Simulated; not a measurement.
A 9-atom cell of Cs2GeF6 started from a crystallographic database, relaxed with r2SCAN. The symmetry is Fm-3m (No. 225, cubic); a = 8.979 Å in the conventional setting, 20.11 Å³ an atom. Cs has 12 F at 3.20 Å; Ge has 6 F at 1.81 Å; F has 1 Ge at 1.81 Å and 4 Cs at 3.20 Å.

```cif
data_structure
_symmetry_space_group_name_H-M 'P 1'
_symmetry_Int_Tables_number 1
_cell_length_a 6.3494
_cell_length_b 6.3494
_cell_length_c 6.3494
_cell_angle_alpha 60.000
_cell_angle_beta 60.000
_cell_angle_gamma 60.000
_cell_volume 181.00
loop_
_atom_site_label
_atom_site_type_symbol
_atom_site_fract_x
_atom_site_fract_y
_atom_site_fract_z
_atom_site_occupancy
Cs1 Cs 0.25000 0.25000 0.25000 1
Cs2 Cs 0.75000 0.75000 0.75000 1
Ge1 Ge 0.00000 0.00000 0.00000 1
F1 F 0.79873 0.20127 0.20127 1
F2 F 0.20127 0.79873 0.20127 1
F3 F 0.20127 0.79873 0.79873 1
F4 F 0.79873 0.20127 0.79873 1
F5 F 0.20127 0.20127 0.79873 1
F6 F 0.79873 0.79873 0.20127 1
```

4 runs of a PAW code on this cell differ in the functional (and in the settings that go with it). Levels are in eV from each run's valence top; v1 is the last filled band, c1 the first empty one.

Run A, mean stress +0.5 GPa (compression positive):
```
point     v5     v3     v1     c1     c2     c3
    Γ  -0.34   0.00   0.00   8.75  11.05  11.05
    X  -0.31  -0.05  -0.01  10.48  11.31  11.39
    U  -0.44  -0.04  -0.01  10.48  11.39  11.77
    L  -0.31  -0.04  -0.01  10.16  11.00  12.35
    W  -0.51  -0.06  -0.02  10.52  11.48  11.79
```

Run B, mean stress +3.2 GPa (compression positive):
```
point     v5     v3     v1    c1    c2     c3
    Γ  -0.44   0.00   0.00  6.48  8.92   8.92
    X  -0.41  -0.07  -0.01  7.92  9.18   9.22
    U  -0.53  -0.06  -0.02  7.91  9.26   9.58
    L  -0.42  -0.04  -0.03  7.67  8.87  10.16
    W  -0.58  -0.07  -0.03  7.94  9.35   9.62
```

Run C, mean stress 0.0 GPa (compression positive):
```
point     v5     v3     v1    c1     c2     c3
    Γ  -0.43   0.00   0.00  7.37   9.62   9.62
    X  -0.40  -0.06  -0.01  8.87   9.98  10.07
    U  -0.52  -0.05  -0.01  8.86  10.07  10.44
    L  -0.40  -0.04  -0.02  8.61   9.70  10.94
    W  -0.57  -0.07  -0.03  8.89  10.15  10.40
```

Run D, mean stress +0.5 GPa (compression positive):
```
point     v5     v3     v1     c1     c2     c3
    Γ  -0.34   0.00   0.00   9.52  11.83  11.83
    X  -0.31  -0.05  -0.01  11.27  12.10  12.18
    U  -0.44  -0.04  -0.01  11.27  12.18  12.56
    L  -0.31  -0.04  -0.01  10.95  11.78  13.14
    W  -0.51  -0.06  -0.02  11.30  12.26  12.58
```

Task: Match the runs to PBE, r2SCAN, HSE06, PBE0.

Result: A is HSE06, B is PBE, C is r2SCAN, D is PBE0. In order of the gap: PBE 6.48, r2SCAN 7.37, HSE06 8.75, PBE0 9.52 eV. The stress vanishes for r2SCAN, which relaxed the cell.

Calculated for a static, non-magnetic cell.

The runs are scalar-relativistic, without spin-orbit coupling.

The stress of a hybrid is loosely converged in these runs.

The meshes of the hybrids are coarse, so their gaps aren't converged to the digits shown.

Wall-clock times with 9 atoms in the input: PBE band structure, 6.6 s on 2 threads; r2SCAN single point, 7.1 s on 2 threads; PBE relaxation, 10 s on 2 threads; r2SCAN relaxation, 17 s on 2 threads; PBE0 single point, 46 s on one NVIDIA H100 GPU, with 2 threads; HSE06 single point, 49 s on one NVIDIA H100 GPU, with 2 threads. They ran on 2 threads of AMD EPYC 7R13 (Zen 3), plus one NVIDIA H100 GPU for 2 of the runs. This isn't a like-for-like benchmark. The hosts were shared, so the times are rough. The program was a development build.
